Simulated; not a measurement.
**TaNi3 under changes of volume**

One of the cells (12.259 Å³/atom); the others are scaled copies at fixed shape and fractional positions:

```xyz
4
Lattice="-1.8135 1.8135 3.7275 1.8135 -1.8135 3.7275 1.8135 1.8135 -3.7275" Properties=species:S:1:pos:R:3 pbc="T T T"
Ta    0.0000    0.0000    0.0000
Ni    0.0000    0.0000    3.7275
Ni    1.8135    0.0000    1.8638
Ni    0.0000    1.8135    1.8638
```

- Program: an electronic-structure code
- Functional: PBE
- Potentials or basis: built-in PAW
- Cutoff: 420 eV (not typed: the program's choice for these potentials)
- k mesh: 10 × 10 × 10
- Occupations: fermi-dirac, width 0.05 eV
- Spin: collinear spin, ferromagnetic start
- Starting moments: [0.0, 1.0, 1.0, 1.0] μB

```csv
volume (Å³/atom),energy over the lowest point (meV/atom),pressure (GPa)
11.523,?,?
11.769,22.82,12.8
12.014,7.57,7.3
12.259,0.24,2.4
12.504,0.00,-2.0
12.749,6.11,-5.9
12.994,17.92,-9.4
```

Q: What does the run at 11.523 Å³/atom give?

A: Energy over the lowest point 46.91 meV/atom; pressure 18.9 GPa.

Worked out: A Birch-Murnaghan fit of order 3 (a polynomial in V^(-2/3)) to the other rows has its minimum at 12.39 Å³/atom with B0 = V·E''(V) = 221 GPa and B' = 4.5 at fixed shape and positions, which overstates the stiffness. It gives 47.03 meV/atom at 11.523 Å³/atom, against the run's 46.91, and -dE/dV = 18.9 GPa, against 18.9.

Energies are extrapolated to zero smearing.

Caveats: the starting moments weren't kept.

Run times: 7 timed runs behind this (PBE single point; inputs of 4 atoms) took 16 to 22 s of wall time each (median 19 s), on 2 threads of Arm Neoverse V2. Launch command: `dft run input.yaml --threads 2 --pin off --max-ram 5120MiB --backend cpu --events-out ev --progress --plain --runs-dir out`. The hosts were shared, and the program was a development build.
